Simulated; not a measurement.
**Polymorphs of BCl3**

Level of theory: DFT PBE, scalar-relativistic, plane waves, PAW. All cells share a 420 eV cutoff and Γ-centred k meshes spaced at most about 0.3 Å⁻¹ (about 0.25 or finer for metals, 2π included). No spin polarisation.

Energies over the elements count from the elements' standard structures at the same level (Cl₂ as a molecule), with no fitted energy shifts.

Temperature and zero-point effects are left out. Larger cells and other orderings weren't all tried, so the list isn't exhaustive. Weakly bound directions are ill-defined at this level, which has no dispersion term (P6_3/m, R-3, Fmm2, P-62c, P4_2cm), and this can change margins and order among such cells. Kohn–Sham gaps at this level usually fall short of measured ones.

Invented guesses and database cells were relaxed alike, and ends that match in structure were merged. ΔE counts from the first row. Coordination counts Cl atoms around B (those within 1.25 times the shortest such distance or 1.15 times the sum of covalent radii; a plus sign parts nearer from farther groups; the shortest distance is added where it is long for a bond). The ends were matched against large subsets of the Crystallography Open Database and the Materials Project, so a missing match doesn't prove that a structure is unreported.

```csv
#,reached from,type and space group,atoms,Å³/atom,coordination,ΔE (meV/atom),gap on mesh (eV),in databases
1,a cell as deposited in COD,P6_3/m (No. 176),8,36.5,B 3,0,4.78,COD
2,SbI3 type (R-3),R-3 (No. 148),8,36.6,B 3,1,4.69,no match
3,random cell,Fmm2 (No. 42),4,38.2,B 3,1,4.69,no match
4,random cell,P-62c (No. 190),8,39.0,B 3,1,4.74,no match
5,random cell,P4_2cm (No. 101),8,51.2,B 3,7,4.89,no match
6,Rb3Cd type (Fm-3m),"BiF3 (D0_3), Fm-3m (No. 225)",4,19.4,B 8+6 from 2.9 Å,2373,0.00,no match
```

The first two are tied within the noise. The first: Space group P6_3/m (No. 176), hexagonal, a = 6.693 Å, c = 7.525 Å. B is surrounded by 3 Cl at 1.75 Å; Cl has 1 B at 1.75 Å. Its energy over the elements is −1.012 eV/atom. It is a structure that the Crystallography Open Database (COD) lists.

```
B Cl
1.0
     6.69294    0.00000    0.00000
    -3.34647    5.79625    0.00000
     0.00000    0.00000    7.52489
B Cl
2 6
Cartesian
  0.0000 3.8642 1.8812
  3.3465 1.9321 5.6437
  -0.7007 2.2634 1.8812
  4.3824 0.5249 5.6437
  1.7367 4.0577 1.8812
  4.0472 3.5329 5.6437
  -1.0360 5.2714 1.8812
  1.6098 1.7385 5.6437
```

The second: Space group R-3 (No. 148), trigonal, a = 6.575 Å, c = 23.444 Å. B has 3 Cl at 1.75 Å; Cl has 1 B at 1.75 Å. Counting Cl atoms around B, the first and the second both have B 3. Cells relaxed within their symmetry can be saddle points.
